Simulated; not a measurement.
# BaO: distorted cells

All numbers below come from an electronic-structure code, DFT PBEsol, scalar-relativistic, plane waves, PAW.

Settings: cutoff 420 eV, Γ-centred mesh 6×6×8 on the computed 4-atom cell, Gaussian smearing of 0.02 eV; no spin polarisation.

Reference cell:

```xyz
4
Lattice="4.7592 0.0000 0.0000 0.0000 4.7592 0.0000 0.0000 0.0000 3.9514" Properties=species:S:1:pos:R:3 pbc="T T T"
Ba    0.0000    2.3796    1.0766
Ba    2.3796    0.0000    2.8748
O     2.3796    2.3796    0.0000
O     0.0000    0.0000    0.0000
```

Each variant moves atoms of this cell by the vectors given, if any (Å), and then applies a symmetric strain (tensor components, Cartesian axes). The reference cell isn't relaxed at this level. Energies are per atom at zero smearing, counted from the lowest variant. Pressure is positive in compression.

1. strain (xx yy zz yz xz xy, %) -2.18 -2.18 3.82 0.00 0.00 0.00; moves: Ba1 (0.000, 0.000, 0.042); Ba2 (0.000, 0.000, -0.042)
2. strain (xx yy zz yz xz xy, %) 2.26 2.26 -6.74 0.00 0.00 0.00; moves: Ba1 (0.000, 0.000, 0.212); Ba2 (0.000, 0.000, -0.212)
3. strain (xx yy zz yz xz xy, %) 2.03 2.03 -0.97 0.00 0.00 0.00; moves: Ba1 (0.000, 0.000, -0.141); Ba2 (0.000, 0.000, 0.141)
4. strain (xx yy zz yz xz xy, %) 0.39 0.39 -5.61 0.00 0.00 0.00; moves: Ba1 (0.000, 0.000, -0.141); Ba2 (0.000, 0.000, 0.141)
5. strain (xx yy zz yz xz xy, %) -4.95 -4.95 1.05 0.00 0.00 0.00; moves: Ba1 (0.000, 0.000, -0.141); Ba2 (0.000, 0.000, 0.141)
6. strain (xx yy zz yz xz xy, %) 4.35 3.58 6.34 -0.04 0.73 -2.00; moves: Ba1 (-0.314, -0.025, -0.176); Ba2 (-0.029, -0.155, 0.111); O3 (0.157, 0.114, -0.014); O4 (0.186, 0.067, 0.079)
7. strain (xx yy zz yz xz xy, %) 0.35 0.35 6.35 -0.78 -0.78 -1.85; moves: Ba1 (0.083, 0.083, -0.026); Ba2 (0.024, 0.024, -0.071); O3 (-0.023, -0.083, 0.048); O4 (-0.083, -0.023, 0.048)

(1) Order the variants by energy, lowest first.

(2) Order them by pressure, highest first.

Results:

(1) 1 (0.0 meV/atom), 4 (11.9 meV/atom), 3 (16.0 meV/atom), 5 (36.2 meV/atom), 2 (60.9 meV/atom), 7 (78.7 meV/atom), 6 (175.4 meV/atom).

(2) 5 (7.79 GPa), 4 (0.40 GPa), 3 (-3.57 GPa), 6 (-3.59 GPa), 1 (-4.82 GPa), 7 (-7.04 GPa), 2 (-8.51 GPa).

This form isn't the usual stable structure of the compound.

Cost: 7 timed runs behind this (PBEsol single point; inputs of 4 atoms) took 5.3 to 26 s of wall time each (median 5.6 s), on one thread (processor not recorded). Launch command: `dft run input.yaml --threads 1 --pin off --max-ram 1331MiB --backend cpu --events-out ev --progress --plain --runs-dir out`. The program was a development build.
